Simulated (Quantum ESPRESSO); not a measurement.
# P2Ru (Pnnm) in Quantum ESPRESSO: further runs

The runs below take P2Ru through single point, equation of state, band structure, with LDA.

Program: Quantum ESPRESSO 7.5. These are calculated values, not measurements. Logs are shortened: lines on timing, memory, paths and dates and some standing lists are left out, and cuts for length are marked.

## Step 1: The crystal as given

It takes space group Pnnm (No. 58, orthorhombic). The conventional cell has a = 5.117 Å, b = 5.891 Å, c = 2.871 Å, α = 90.00°, β = 90.00°, γ = 90.00°. Ru (site symmetry 2/m) is surrounded by 6 P at 2.35 to 2.37 Å. P (site symmetry m) is surrounded by 1 P at 2.23 Å and 3 Ru at 2.35 to 2.37 Å.

## Step 2: Single point, LDA, 13.56 Å³/atom

The input, pw.in:

```
&CONTROL
  calculation = 'scf'
  prefix = 'pwscf'
  outdir = './tmp'
  pseudo_dir = './pseudo'
  tstress = .true.
  disk_io = 'nowf'
/
&SYSTEM
  ibrav = 0
  nat = 6
  ntyp = 2
  ecutwfc = 45
  ecutrho = 360
  nbnd = 36
  occupations = 'smearing'
  smearing = 'fd'
  degauss = 0.00367493
/
&ELECTRONS
  conv_thr = 1.2d-09
  electron_maxstep = 120
  mixing_beta = 0.5
/
ATOMIC_SPECIES
Ru   101.0700 ru_lda_v1.2.uspp.F.UPF
P     30.9738 p_lda_v1.5.uspp.F.UPF
CELL_PARAMETERS angstrom
   5.0124441597    0.0000000000    0.0000000000
   0.0000000000    5.7712315595    0.0000000000
   0.0000000000    0.0000000000    2.8122937595
ATOMIC_POSITIONS crystal
Ru     0.5000000000    0.5000000000    0.5000000000
Ru     0.0000000000    0.0000000000    0.0000000000
P      0.3383000000    0.8727000000    0.5000000000
P      0.6617000000    0.1273000000    0.5000000000
P      0.8383000000    0.6273000000    0.0000000000
P      0.1617000000    0.3727000000    0.0000000000
K_POINTS automatic
5 5 9 0 0 0
```

Potentials or basis: GBRV 1.5 LDA.

Command:

```console
$ OMP_NUM_THREADS=1 mpirun -n 2 pw.x -nk 2 -in pw.in > pw.out
```

pw.out:

```text
This program is part of the open-source Quantum ESPRESSO suite
     for quantum simulation of materials; please cite
[... 13 lines left out ...]
     --------------------
     sticks:   dense  smooth     PW     G-vecs:    dense   smooth      PW
     Sum        2953    1479    439                63289    22365    3671

     Using Slab Decomposition

     bravais-lattice index     =            0
     lattice parameter (alat)  =       9.4721  a.u.
     unit-cell volume          =     549.0038 (a.u.)^3
     number of atoms/cell      =            6
     number of atomic types    =            2
     number of electrons       =        52.00
     number of Kohn-Sham states=           36
     kinetic-energy cutoff     =      45.0000  Ry
     charge density cutoff     =     360.0000  Ry
     scf convergence threshold =      1.2E-09
     mixing beta               =       0.5000
     number of iterations used =            8  plain     mixing
     Exchange-correlation=  SLA  PZ   NOGX NOGC
                           (   1   1   0   0   0   0   0)

     celldm(1)=   9.472147  celldm(2)=   0.000000  celldm(3)=   0.000000
     celldm(4)=   0.000000  celldm(5)=   0.000000  celldm(6)=   0.000000

     crystal axes: (cart. coord. in units of alat)
               a(1) = (   1.000000   0.000000   0.000000 )
               a(2) = (   0.000000   1.151381   0.000000 )
               a(3) = (   0.000000   0.000000   0.561062 )

     reciprocal axes: (cart. coord. in units 2 pi/alat)
               b(1) = (  1.000000  0.000000  0.000000 )
               b(2) = (  0.000000  0.868522  0.000000 )
               b(3) = (  0.000000  0.000000  1.782333 )

     PseudoPot. # 1 for Ru read from file:
     ru_lda_v1.2.uspp.F.UPF
     Pseudo is Ultrasoft + core correction, Zval = 16.0
     Generated by new atomic code, or converted to UPF format
     Using radial grid of  967 points,  6 beta functions with:
                l(1) =   0
                l(2) =   0
                l(3) =   1
                l(4) =   1
                l(5) =   2
                l(6) =   2
     Q(r) pseudized with  8 coefficients,  rinner =    1.300   1.300   1.300
                                                       1.300   1.300

     PseudoPot. # 2 for P  read from file:
     p_lda_v1.5.uspp.F.UPF
     Pseudo is Ultrasoft + core correction, Zval =  5.0
     Generated by new atomic code, or converted to UPF format
     Using radial grid of  903 points,  6 beta functions with:
                l(1) =   0
                l(2) =   0
                l(3) =   1
                l(4) =   1
                l(5) =   2
                l(6) =   2
     Q(r) pseudized with  8 coefficients,  rinner =    1.300   1.300   1.300
                                                       1.300   1.300

     atomic species   valence    mass     pseudopotential
     Ru               16.00   101.07000     Ru( 1.00)
     P                 5.00    30.97380     P ( 1.00)

      8 Sym. Ops., with inversion, found ( 4 have fractional translation)

   Cartesian axes

     site n.     atom                  positions (alat units)
         1        Ru     tau(   1) = (   0.5000000   0.5756904   0.2805312  )
         2        Ru     tau(   2) = (   0.0000000   0.0000000   0.0000000  )
         3        P      tau(   3) = (   0.3383000   1.0048100   0.2805312  )
         4        P      tau(   4) = (   0.6617000   0.1465708   0.2805312  )
         5        P      tau(   5) = (   0.8383000   0.7222611   0.0000000  )
         6        P      tau(   6) = (   0.1617000   0.4291196   0.0000000  )

     number of k points=    45  Fermi-Dirac smearing, width (Ry)=  0.0037
                       cart. coord. in units 2pi/alat
        k(    1) = (   0.0000000   0.0000000   0.0000000), wk =   0.0088889
        k(    2) = (   0.0000000   0.0000000   0.1980370), wk =   0.0177778
        k(    3) = (   0.0000000   0.0000000   0.3960740), wk =   0.0177778
        k(    4) = (   0.0000000   0.0000000   0.5941110), wk =   0.0177778
        k(    5) = (   0.0000000   0.0000000   0.7921480), wk =   0.0177778
        k(    6) = (   0.0000000   0.1737045   0.0000000), wk =   0.0177778
[... 37 lines left out ...]
        k(   44) = (   0.4000000   0.3474090   0.5941110), wk =   0.0711111
        k(   45) = (   0.4000000   0.3474090   0.7921480), wk =   0.0711111

     Dense  grid:    63289 G-vectors     FFT dimensions: (  60,  72,  36)

     Smooth grid:    22365 G-vectors     FFT dimensions: (  48,  48,  24)

     Initial potential from superposition of free atoms

     starting charge      49.9994, renormalised to      52.0000

     negative rho (up, down):  1.324E-01 0.000E+00
     Starting wfcs are   42 randomized atomic wfcs

     Self-consistent Calculation

     iteration #  1     ecut=    45.00 Ry     beta= 0.50
     Davidson diagonalization with overlap
     ethr =  1.00E-02,  avg # of iterations =  5.4

     negative rho (up, down):  1.343E-01 0.000E+00

     total energy              =    -450.32220211 Ry
     estimated scf accuracy    <       2.49080937 Ry

     iteration #  2     ecut=    45.00 Ry     beta= 0.50
     Davidson diagonalization with overlap
     ethr =  4.79E-03,  avg # of iterations =  2.0

     negative rho (up, down):  1.328E-01 0.000E+00

     total energy              =    -450.66420139 Ry
     estimated scf accuracy    <       5.07099637 Ry

     iteration #  3     ecut=    45.00 Ry     beta= 0.50
     Davidson diagonalization with overlap
     ethr =  4.79E-03,  avg # of iterations =  2.1

     negative rho (up, down):  1.335E-01 0.000E+00

     total energy              =    -451.42623167 Ry
     estimated scf accuracy    <       0.03496029 Ry

     iteration #  4     ecut=    45.00 Ry     beta= 0.50
     Davidson diagonalization with overlap
     ethr =  6.72E-05,  avg # of iterations =  4.3

     negative rho (up, down):  1.339E-01 0.000E+00

     total energy              =    -451.43232068 Ry
     estimated scf accuracy    <       0.00293830 Ry

     iteration #  5     ecut=    45.00 Ry     beta= 0.50
     Davidson diagonalization with overlap
     ethr =  5.65E-06,  avg # of iterations =  6.1

     negative rho (up, down):  1.341E-01 0.000E+00

     total energy              =    -451.43279064 Ry
     estimated scf accuracy    <       0.00024592 Ry
[... 10 lines left out ...]
     iteration #  7     ecut=    45.00 Ry     beta= 0.50
     Davidson diagonalization with overlap
     ethr =  3.51E-08,  avg # of iterations =  5.1

     negative rho (up, down):  1.340E-01 0.000E+00

     total energy              =    -451.43291317 Ry
     estimated scf accuracy    <       0.00000530 Ry

     iteration #  8     ecut=    45.00 Ry     beta= 0.50
     Davidson diagonalization with overlap
     ethr =  1.02E-08,  avg # of iterations =  2.2

     negative rho (up, down):  1.340E-01 0.000E+00

     total energy              =    -451.43291442 Ry
     estimated scf accuracy    <       0.00000034 Ry

     iteration #  9     ecut=    45.00 Ry     beta= 0.50
     Davidson diagonalization with overlap
     ethr =  6.48E-10,  avg # of iterations =  6.1

     negative rho (up, down):  1.340E-01 0.000E+00

     total energy              =    -451.43291485 Ry
     estimated scf accuracy    <          4.8E-09 Ry

     iteration # 10     ecut=    45.00 Ry     beta= 0.50
     Davidson diagonalization with overlap
     ethr =  9.21E-12,  avg # of iterations =  8.8

     negative rho (up, down):  1.340E-01 0.000E+00

     End of self-consistent calculation

          k = 0.0000 0.0000 0.0000 (  2793 PWs)   bands (ev):

   -57.3522 -57.3514 -27.6189 -27.6135 -27.3958 -27.3942 -27.2966 -27.2870
     0.3747   2.3926   4.9913   5.6436   7.8330   9.0286   9.5377  10.4913
    10.9844  11.7125  11.7882  12.3740  12.6407  12.7270  13.5367  13.9727
    14.2768  14.5798  16.5753  18.1974  18.7012  19.0084  19.8508  20.7637
    21.8834  22.1941  22.4787  22.7483

          k = 0.0000 0.0000 0.1980 (  2791 PWs)   bands (ev):

   -57.3480 -57.3473 -27.6127 -27.6077 -27.4419 -27.4405 -27.2917 -27.2827
     0.5901   2.5769   5.1055   5.7028   8.0531   9.3097   9.8162  10.5060
    10.6331  11.4782  11.6039  12.3249  12.9603  13.0079  13.4995  13.7733
    13.8637  14.3562  15.8257  17.1593  18.6331  19.0401  20.2009  20.9348
    21.1563  21.4370  22.1918  24.1821

          k = 0.0000 0.0000 0.3961 (  2811 PWs)   bands (ev):

   -57.3375 -57.3369 -27.5969 -27.5928 -27.5576 -27.5565 -27.2793 -27.2720
     1.2176   3.0972   5.4104   5.8424   8.6439   9.7348  10.0415  10.3616
    10.7855  11.0119  11.1476  11.8901  12.6609  13.3752  13.4050  13.4412
    13.6479  13.9862  15.3622  15.9099  18.3868  18.4272  19.4046  20.5282
    20.9139  21.8468  22.1933  22.6939

          k = 0.0000 0.0000 0.5941 (  2798 PWs)   bands (ev):

   -57.3254 -57.3250 -27.6872 -27.6866 -27.5788 -27.5761 -27.2648 -27.2600
     2.1954   3.8027   5.7753   5.9758   8.9776   9.2488   9.5000  10.0004
    10.6014  11.1999  11.2430  11.9157  12.2078  13.0817  13.2270  13.6811
    13.8579  13.9555  15.5997  15.7090  17.8328  17.9785  18.5066  20.5948
    20.6340  20.6979  20.8320  22.7002

          k = 0.0000 0.0000 0.7921 (  2810 PWs)   bands (ev):

   -57.3174 -57.3173 -27.7707 -27.7705 -27.5664 -27.5655 -27.2546 -27.2530
     3.3563   4.1267   6.0033   6.0424   7.9996   8.6214   9.3353   9.9372
    10.4336  11.1079  11.9619  12.0106  12.3785  12.5301  13.6488  13.7605
    13.7692  13.9617  16.0198  16.0841  17.8026  18.2555  18.7220  18.8656
    19.7291  19.9883  20.4285  21.2210

          k = 0.0000 0.1737 0.0000 (  2815 PWs)   bands (ev):

   -57.3522 -57.3515 -27.6184 -27.6140 -27.3956 -27.3944 -27.2958 -27.2880
     0.5342   2.1718   4.9721   5.5804   7.8689   9.4163   9.4322   9.7293
    10.7952  12.1720  12.1870  12.6601  12.7286  12.8867  13.5674  13.9661
    14.2377  14.4438  16.8931  18.2299  18.5132  18.7744  19.4345  19.7495
    21.9311  22.2838  22.8266  23.0332
[... 283 lines left out ...]
   -57.3477 -57.3476 -27.6109 -27.6104 -27.4413 -27.4411 -27.2877 -27.2869
     1.8804   2.1939   3.9696   4.1889   8.7156   8.9134  10.4289  11.0030
    11.2102  11.2990  11.8869  12.2743  12.5576  13.0343  14.1116  14.1628
    14.5175  14.7343  17.4627  17.8315  18.1669  18.2796  18.9069  19.2175
    21.0090  21.3684  22.7442  23.3064

          k = 0.4000 0.3474 0.3961 (  2803 PWs)   bands (ev):

   -57.3372 -57.3371 -27.5955 -27.5951 -27.5571 -27.5570 -27.2761 -27.2754
     2.3554   2.6166   4.5953   4.7665   9.1876   9.4000   9.8701  10.0658
    11.3327  11.4547  11.6513  11.9914  12.6019  12.7673  13.7555  13.8948
    14.3456  14.4578  16.4246  16.7596  17.7969  18.2033  18.3586  18.8618
    20.9654  21.1735  22.6066  22.9287

          k = 0.4000 0.3474 0.5941 (  2789 PWs)   bands (ev):

   -57.3252 -57.3252 -27.6869 -27.6868 -27.5779 -27.5776 -27.2627 -27.2623
     3.0251   3.2035   5.5173   5.6439   8.9284   9.0262   9.6638   9.9163
    10.8182  11.0515  11.2936  11.6613  12.5571  12.9471  13.1894  13.4012
    14.2260  14.3068  16.0963  16.2985  17.8762  18.0204  18.9532  19.4038
    20.6196  21.0079  22.0749  22.4317

          k = 0.4000 0.3474 0.7921 (  2792 PWs)   bands (ev):

   -57.3174 -57.3174 -27.7705 -27.7705 -27.5663 -27.5662 -27.2540 -27.2538
     3.6130   3.6800   6.4312   6.5818   8.2471   8.3309   9.3229   9.5093
    10.4056  10.5936  11.0962  11.4277  12.5157  12.8281  13.1152  13.2260
    14.4275  14.4769  16.4930  16.6070  17.7817  17.7975  19.3505  19.8986
    20.3997  21.3444  21.5377  21.7948

     the Fermi energy is    15.0913 ev

!    total energy              =    -451.43291487 Ry
     estimated scf accuracy    <          1.7E-10 Ry
     smearing contrib. (-TS)   =      -0.00000519 Ry
     internal energy E=F+TS    =    -451.43290968 Ry

     The total energy is F=E-TS. E is the sum of the following terms:
     one-electron contribution =    -150.71462835 Ry
     hartree contribution      =     105.28442498 Ry
     xc contribution           =     -76.10672493 Ry
     ewald contribution        =    -329.89598138 Ry

     convergence has been achieved in  10 iterations

     Computing stress (Cartesian axis) and pressure

     negative rho (up, down):  1.340E-01 0.000E+00
          total   stress  (Ry/bohr**3)                   (kbar)     P=       90.63
   0.00068562   0.00000000   0.00000000          100.86        0.00        0.00
   0.00000000   0.00062712   0.00000000            0.00       92.25        0.00
   0.00000000   0.00000000   0.00053557            0.00        0.00       78.78

=------------------------------------------------------------------------------=
   JOB DONE.
=------------------------------------------------------------------------------=
```

Wall time 62 s (2 MPI ranks of Arm Neoverse V1, shared host); peak memory 0.4 GiB.

Results:

* Free energy: -6142.0577 eV
* Pressure: 9.1 GPa
* Band gap on the k mesh: 0.63 eV, indirect (least direct gap 1.06 eV)

Caveat: an odd mesh through Γ misses points on the zone boundary, where band edges often lie.

## Step 3: Single point, LDA, 13.85 Å³/atom

Changes to pw.in since step 2:

```diff
@@ -28,5 +28,5 @@
 CELL_PARAMETERS angstrom
-   5.0124441597    0.0000000000    0.0000000000
-   0.0000000000    5.7712315595    0.0000000000
-   0.0000000000    0.0000000000    2.8122937595
+   5.0477442253    0.0000000000    0.0000000000
+   0.0000000000    5.8118753744    0.0000000000
+   0.0000000000    0.0000000000    2.8320992977
 ATOMIC_POSITIONS crystal
```

Potentials or basis: GBRV 1.5 LDA.

Command:

```console
$ OMP_NUM_THREADS=1 mpirun -n 2 pw.x -nk 2 -in pw.in > pw.out
```

It took 63 s on 2 MPI ranks of Arm Neoverse V1, shared host; peak memory 0.42 GiB.

Results (log left out):

```
Free energy            : -6142.1272 eV
Pressure               : 3.8 GPa
Band gap on the k mesh : 0.63 eV, indirect (least direct gap 1.04 eV)
```

Caveat: an odd mesh through Γ misses points on the zone boundary, where band edges often lie.

## Step 4: Single point, LDA, 14.14 Å³/atom

Changes to pw.in since step 3:

```diff
@@ -28,5 +28,5 @@
 CELL_PARAMETERS angstrom
-   5.0477442253    0.0000000000    0.0000000000
-   0.0000000000    5.8118753744    0.0000000000
-   0.0000000000    0.0000000000    2.8320992977
+   5.0825573545    0.0000000000    0.0000000000
+   0.0000000000    5.8519585401    0.0000000000
+   0.0000000000    0.0000000000    2.8516316342
 ATOMIC_POSITIONS crystal
```

Command:

```console
$ OMP_NUM_THREADS=1 mpirun -n 2 pw.x -nk 2 -in pw.in > pw.out
```

It took 64 s on 2 MPI ranks of Arm Neoverse V1, shared host; peak memory 0.42 GiB.

The run converged. Its results:

```yaml
Free_energy: -6142.1426 eV
Pressure: -1.0 GPa
Band_gap_on_the_k_mesh: 0.64 eV, indirect (least direct gap 1.01 eV)
```

Caveat: an odd mesh through Γ misses points on the zone boundary, where band edges often lie.

## Step 5: Single point, LDA, 14.42 Å³/atom

Changes to pw.in since step 4:

```diff
@@ -28,5 +28,5 @@
 CELL_PARAMETERS angstrom
-   5.0825573545    0.0000000000    0.0000000000
-   0.0000000000    5.8519585401    0.0000000000
-   0.0000000000    0.0000000000    2.8516316342
+   5.1169000000    0.0000000000    0.0000000000
+   0.0000000000    5.8915000000    0.0000000000
+   0.0000000000    0.0000000000    2.8709000000
 ATOMIC_POSITIONS crystal
```

Command:

```console
$ OMP_NUM_THREADS=1 mpirun -n 2 pw.x -nk 2 -in pw.in > pw.out
```

It took 65 s on 2 MPI ranks of Arm Neoverse V1, shared host; peak memory 0.42 GiB.

It converged, with:

- Free energy: -6142.1096 eV
- Pressure: -5.2 GPa
- Band gap on the k mesh: 0.64 eV, indirect (least direct gap 0.98 eV)

Caveat: an odd mesh through Γ misses points on the zone boundary, where band edges often lie.

## Step 6: Single point, LDA, 14.71 Å³/atom

Changes to pw.in since step 5:

```diff
@@ -28,5 +28,5 @@
 CELL_PARAMETERS angstrom
-   5.1169000000    0.0000000000    0.0000000000
-   0.0000000000    5.8915000000    0.0000000000
-   0.0000000000    0.0000000000    2.8709000000
+   5.1507877425    0.0000000000    0.0000000000
+   0.0000000000    5.9305176934    0.0000000000
+   0.0000000000    0.0000000000    2.8899131369
 ATOMIC_POSITIONS crystal
```

Potentials or basis: GBRV 1.5 LDA.

Command:

```console
$ OMP_NUM_THREADS=1 mpirun -n 2 pw.x -nk 2 -in pw.in > pw.out
```

Run time: 65 s. Hardware: 2 MPI ranks of Arm Neoverse V1, shared host; peak memory 0.44 GiB.

It converged, with:

```
Free energy            : -6142.0337 eV
Pressure               : -8.9 GPa
Band gap on the k mesh : 0.63 eV, indirect (least direct gap 0.96 eV)
```

Caveat: an odd mesh through Γ misses points on the zone boundary, where band edges often lie.

## Step 7: Single point, LDA, 15.00 Å³/atom

Changes to pw.in since step 6:

```diff
@@ -28,5 +28,5 @@
 CELL_PARAMETERS angstrom
-   5.1507877425    0.0000000000    0.0000000000
-   0.0000000000    5.9305176934    0.0000000000
-   0.0000000000    0.0000000000    2.8899131369
+   5.1842353534    0.0000000000    0.0000000000
+   0.0000000000    5.9690286276    0.0000000000
+   0.0000000000    0.0000000000    2.9086793324
 ATOMIC_POSITIONS crystal
```

Command:

```console
$ OMP_NUM_THREADS=1 mpirun -n 2 pw.x -nk 2 -in pw.in > pw.out
```

Run time: 68 s. Hardware: 2 MPI ranks of Arm Neoverse V1, shared host; peak memory 0.44 GiB.

Results (log left out):

```
Free energy            : -6141.9194 eV
Pressure               : -12.3 GPa
Band gap on the k mesh : 0.61 eV, indirect (least direct gap 0.93 eV)
```

Caveat: an odd mesh through Γ misses points on the zone boundary, where band edges often lie.

## Step 8: Single point, LDA, 15.29 Å³/atom

Changes to pw.in since step 7:

```diff
@@ -28,5 +28,5 @@
 CELL_PARAMETERS angstrom
-   5.1842353534    0.0000000000    0.0000000000
-   0.0000000000    5.9690286276    0.0000000000
-   0.0000000000    0.0000000000    2.9086793324
+   5.2172568511    0.0000000000    0.0000000000
+   0.0000000000    6.0070489433    0.0000000000
+   0.0000000000    0.0000000000    2.9272064519
 ATOMIC_POSITIONS crystal
```

Command:

```console
$ OMP_NUM_THREADS=1 mpirun -n 2 pw.x -nk 2 -in pw.in > pw.out
```

Wall time 70 s (2 MPI ranks of Arm Neoverse V1, shared host); peak memory 0.44 GiB.

The run converged. Its results:

```yaml
Free_energy: -6141.7710 eV
Pressure: -15.3 GPa
Band_gap_on_the_k_mesh: 0.60 eV, indirect (least direct gap 0.91 eV)
```

Caveat: an odd mesh through Γ misses points on the zone boundary, where band edges often lie.

## Step 9: Equation of state, LDA

Potentials or basis: GBRV 1.5 LDA.

This step only gathers the single runs of the series.

What came out:

```yaml
Equilibrium_volume: 14.08 Å³/atom
Bulk_modulus_at_fixed_shape_and_positions: 223 GPa
Pressure_derivative_of_the_bulk_modulus: 4.6
```

Energy against volume, from the lowest point:
```tsv
volume (Å³/atom)	energy (meV/atom)
13.559	14.14
13.847	2.57
14.136	0.00
14.424	5.49
14.713	18.15
15.001	37.20
15.290	61.94
```

Caveat: the cell was scaled at fixed shape and fractional positions, which overstates the stiffness of a crystal with free parameters, most of all of layers and chains.

[end of part 1 of 2]
